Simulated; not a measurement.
**Structures of LiNbO$_{3}$: which is lowest?**

Plane-wave DFT with scalar-relativistic PAW potentials, cutoff 420 eV, Γ-centred meshes chosen by cell and gap, Gaussian smearing with energies taken to zero width. Every cell was relaxed (cell and atoms) in a run of its own, within the symmetry of its start. Functional: PBEsol.

Relaxed structures (starts from databases or built by putting these elements on another compound's sites):
A. R3c, 10 atoms in the computed cell, a = 5.135 Å, c = 13.825 Å; sites (symmetry × multiplicity) Li 3. × 6, Nb 3. × 6, O 1 × 18; start: database
B. R-3, 10 atoms in the computed cell, a = 5.195 Å, c = 14.182 Å; sites (symmetry × multiplicity) Li 3. × 6, Nb 3. × 6, O 1 × 18; start: database

Problem. Rank them by energy. Could pressure change the order?

Solution.
| structure | group | E − E(lowest) (meV/atom) | V (Å³/atom) | gap on mesh (eV) |
| --- | --- | --- | --- | --- |
| A | R3c | 0.0 | 10.52 | 3.52 |
| B | R-3 | 23.5 | 11.05 | 3.98 |

A is lowest, 24 meV/atom under B. The lowest is also the densest of these, so pressure wouldn't bring one of the others in at first order. Other structures may lie lower than all of these, and vibrations aren't counted.

Run times: of two timed runs behind this (PBEsol cell relaxation; inputs of 10 atoms), the shorter took 17 s of wall time and the longer 67 s, on 4 threads of Intel Xeon Platinum 8375C (Ice Lake) or Intel Xeon at 2.5 GHz (Skylake/Cascade Lake). The hosts were shared, and the program was a development build.
